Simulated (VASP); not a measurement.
Crystal: ZrSeS.

```
Zr Se S
1.0
     3.75002    0.00000    0.00000
    -1.87501    3.24762    0.00000
     0.00000    0.00000    6.23482
Zr Se S
1 1 1
Direct
  0.66667 0.33333 0.01251
  0.33333 0.66667 0.75338
  0.00000 0.00000 0.23411
```

The cell comes from a database or a generator and needn't be the stable form of this composition.

* Program: VASP 6.6.1
* Task: relaxation of cell and atoms
* Functional: PBE
* Potentials or basis: VASP PAW PBE potentials, release 64 (Zr_sv, Se, S)
* Cutoff: 600 eV
* k mesh: 9 × 9 × 6
* Occupations: gaussian, width 0.02 eV
* Spin: no spin polarisation

At the start: pressure 0.5 GPa; volume 25.31 Å³/atom.

Q: How do energy, volume and symmetry change on relaxing?

A: Over 18 steps the energy falls by 4.5 meV/atom and the volume is 27.36 Å³/atom (+8.1 %); space group P3m1 (No. 156, to 0.05 Å).

The path:
| step | energy change (eV) | largest force (eV/Å) | pressure (GPa) | volume (Å³) |
| --- | --- | --- | --- | --- |
| 1 | 0.0000 | 0.1486 | 0.55 | 75.93 |
| 2 | -0.0026 | 0.1365 | -0.58 | 76.89 |
| 3 | -0.0030 | 0.0786 | -0.29 | 76.63 |
| 4 | -0.0047 | 0.0871 | 0.04 | 76.45 |
| 5 | -0.0048 | 0.0950 | 0.14 | 76.40 |
| 6 | -0.0056 | 0.0783 | 0.13 | 76.59 |
| 7 | -0.0067 | 0.1324 | 0.11 | 77.15 |
| 8 | -0.0073 | 0.1261 | 0.10 | 77.35 |
| 9 | -0.0089 | 0.1061 | 0.02 | 77.93 |
| 10 | -0.0111 | 0.0655 | -0.08 | 79.09 |
| 11 | -0.0125 | 0.0620 | -0.22 | 81.44 |
| 12 | -0.0129 | 0.0745 | 0.21 | 81.73 |
| 13 | -0.0129 | 0.0634 | 0.11 | 81.66 |
| 14 | -0.0133 | 0.0122 | 0.01 | 82.03 |
| 15 | -0.0133 | 0.0236 | -0.02 | 82.16 |
| 16 | -0.0133 | 0.0261 | -0.02 | 82.18 |
| 17 | -0.0133 | 0.0247 | -0.03 | 82.17 |
| 18 | -0.0134 | 0.0071 | 0.05 | 82.09 |

Final structure:
```cif
data_structure
_symmetry_space_group_name_H-M 'P 1'
_symmetry_Int_Tables_number 1
_cell_length_a 3.7409
_cell_length_b 3.7409
_cell_length_c 6.7736
_cell_angle_alpha 90.000
_cell_angle_beta 90.000
_cell_angle_gamma 120.000
_cell_volume 82.09
loop_
_atom_site_label
_atom_site_type_symbol
_atom_site_fract_x
_atom_site_fract_y
_atom_site_fract_z
_atom_site_occupancy
Zr1 Zr 0.66667 0.33333 0.01243 1
Se1 Se 0.33333 0.66667 0.77025 1
S1 S 0.00000 0.00000 0.21732 1
```

Caveat: this functional lacks dispersion, which binds the layers, so the pressure and a relaxed spacing across them are unreliable.

Time and hardware: the PBE cell relaxation behind this (3 atoms in its input) took 7.7 min of wall time on one MPI rank of AMD EPYC 9R45 (Zen 5). Launch command: `mpirun -np 1 vasp_std > vasp.out`. The host was shared with other jobs, which can slow a run.
